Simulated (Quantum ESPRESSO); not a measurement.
Runs of Quantum ESPRESSO 7.5 on Ge2Mo. The structure is tetragonal, space group I4/mmm (No. 139). The conventional cell has a = 3.320 Å, b = 3.320 Å, c = 8.186 Å, α = 90.00°, β = 90.00°, γ = 90.00°. Around Mo (site symmetry 4/mmm) lie 10 Ge at 2.70 to 2.77 Å. Ge (site symmetry 4mm) is surrounded by 5 Ge at 2.65 to 2.76 Å and 5 Mo at 2.70 to 2.77 Å. The cell comes from a database or a generator and needn't be the stable form of this composition.

| task | level | potentials or basis | k mesh | cutoff (eV) | form of the LDA correlation | SCF threshold | symmetry | mesh quality | gap on the mesh (eV) | pressure (GPa) | V0 of scaled cells (Å³/atom) | B0 (GPa) | largest force (eV/Å) |
| --- | --- | --- | --- | --- | --- | --- | --- | --- | --- | --- | --- | --- | --- |
| equation of state | LDA | GBRV 1.5 LDA | 11 × 11 × 11 | 612 | PZ81 | 6e-10 Ry | - | not flagged | - | - | 14.55 | 192 | - |
| equation of state | r2SCAN | SG15 PBE 1.2 | 4 × 4 × 4 | 952 | - | 1e-08 Ry | off | coarse | - | - | (b) | 185 | - |
| band structure | r2SCAN | SG15 PBE 1.2 | 7 × 7 × 7 | 952 | - | 1e-08 Ry | off | coarse | none | -2.8 | - | - | 0.09 |
| band structure | LDA | GBRV 1.5 LDA | 11 × 11 × 11 | 612 | PZ81 | 6e-10 Ry | - | not flagged | none | (a) | - | - | 0.01 |

Alike in all rows: no spin polarisation; cell as given; smearing fermi-dirac 0.05 eV.

Estimate the missing entries.

(a) -6.2; (b) 14.83.

Caveats: some runs use coarse meshes; the cell was scaled at fixed shape and fractional positions, which overstates the stiffness of a crystal with free parameters, most of all of layers and chains (some runs); the potentials were made for another functional, which shifts forces and pressure (some runs).

A k mesh can miss the band edges, and the runs leave out spin-orbit coupling on Ge, Mo.

A gap of «none» marks a metal or a gap under the smearing width.

Wall times with 3 atoms in the input: LDA band structure, 1.7 min; LDA equation of state, 10 min; r2SCAN band structure, 18 min; r2SCAN equation of state, 32 min. They ran on 2 MPI ranks of AMD EPYC 7R43 (Zen 3) or Intel Xeon Platinum 8259CL (Skylake/Cascade Lake). Launch command of the longest: `OMP_NUM_THREADS=1 mpirun -n 2 pw.x -nk 2 -in pw.in > pw.out`. This isn't a like-for-like benchmark. The hosts were shared with other jobs, which can slow a run.
